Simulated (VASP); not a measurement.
Write the native input for VASP 6.6.1 that does the following.

```yaml
Task: single point
Functional: PBE
Potentials_or_basis: VASP PAW PBE potentials, release 64 (Na_pv, Mg, Pb_d)
Cutoff: 520 eV
k_mesh: 6 × 6 × 2
Occupations: gaussian, width 0.1 eV
Spin: no spin polarisation
Dipole_correction: no
Further_INCAR_settings: ALGO = Fast; EDIFF = 1e-06; NBANDS = 40
```

The structure of Na2MgPb lies in POSCAR:

```
Na2MgPb
1.0
    5.1100000808      0.0000000000      0.0000000000
   -2.5550000404      4.4253898833      0.0000000000
    0.0000000000      0.0000000000     10.1710000000
Na Mg Pb
4 2 2
Direct
    0.3333333333      0.6666666667      0.5808000000
    0.6666666667      0.3333333333      0.0808000000
    0.3333333333      0.6666666667      0.9192000000
    0.6666666667      0.3333333333      0.4192000000
    0.0000000000      0.0000000000      0.2500000000
    0.0000000000      0.0000000000      0.7500000000
    0.3333333333      0.6666666667      0.2500000000
    0.6666666667      0.3333333333      0.7500000000
```

One way to write it, as run:

INCAR

```
SYSTEM = Na2MgPb
  PREC = Accurate
  ENCUT = 520
  EDIFF = 1E-6
  ISMEAR = 0
  SIGMA = 0.1
  LREAL = .False.
  LASPH = .True.
  NELM = 100
  ALGO = Fast
  ISIF = 2
  LWAVE = .False.
  LCHARG = .False.
  GGA = PE
  NBANDS = 40
```

KPOINTS

```
regular mesh
0
Gamma
  6 6 2
  0 0 0
```

Potentials or basis: VASP PAW PBE potentials, release 64 (Na_pv, Mg, Pb_d).

Command:

```bash
$ cat potpaw_PBE.64/Na_pv/POTCAR potpaw_PBE.64/Mg/POTCAR potpaw_PBE.64/Pb_d/POTCAR > POTCAR
$ mpirun -np 1 vasp_std > vasp.out
```

Results of the run:

| Property | Result |
| --- | --- |
| Pressure | 0.5 GPa |
| Largest force | 0.045 eV/Å |
| Band gap on the k mesh | none (metal or under the smearing width) |

Wall time 4.8 min on 1 thread of AMD EPYC 7R43 64-Core Processor (Zen 3) (shared host), peak memory 0.38 GiB.
